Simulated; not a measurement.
SnS:

```
CELL_PARAMETERS angstrom
0.00000 3.26514 3.26514
3.26514 0.00000 3.26514
3.26514 3.26514 0.00000
ATOMIC_POSITIONS crystal
Sn 0.00000 0.00000 0.00000
S 0.25000 0.25000 0.25000
```

Measurements of this composition are mostly on another form, of space group No. 62.

Base run:

| Property | Result |
| --- | --- |
| Program | unnamed code |
| Functional | PBE |
| Potentials or basis | all-electron PAW datasets made for the crystal |
| Cutoff | 240 eV (chosen from the basis error) |
| k mesh | 6 × 6 × 6 |
| Occupations | fermi-dirac, width 0.05 eV |
| Spin | no spin polarisation |

Its results: band gap on the k mesh 0.32 eV, indirect (least direct gap 0.74 eV); pressure -0.1 GPa.

Q: The run is repeated on the same cell with these changes: functional from PBE to PBE0; cutoff from 240 eV (chosen from the basis error) to 270 eV (chosen from the basis error). What comes out?

A: Band gap on the k mesh 1.35 eV, indirect (least direct gap 1.85 eV); pressure -0.6 GPa.

PBE0 gives the wider gap, since exact exchange removes part of the self-interaction.

Caveats: spin-orbit coupling is left out, which moves the levels of the heavy elements.

A k mesh can miss the band edges.

Wall times with 2 atoms in the input: PBE single point, 5.3 s; PBE0 single point, 4.1 min. They ran on one thread of AMD EPYC 7R43 (Zen 3). The times give a sense of scale, and aren't a controlled comparison. The hosts were shared, so the times are rough. The program was a development build.
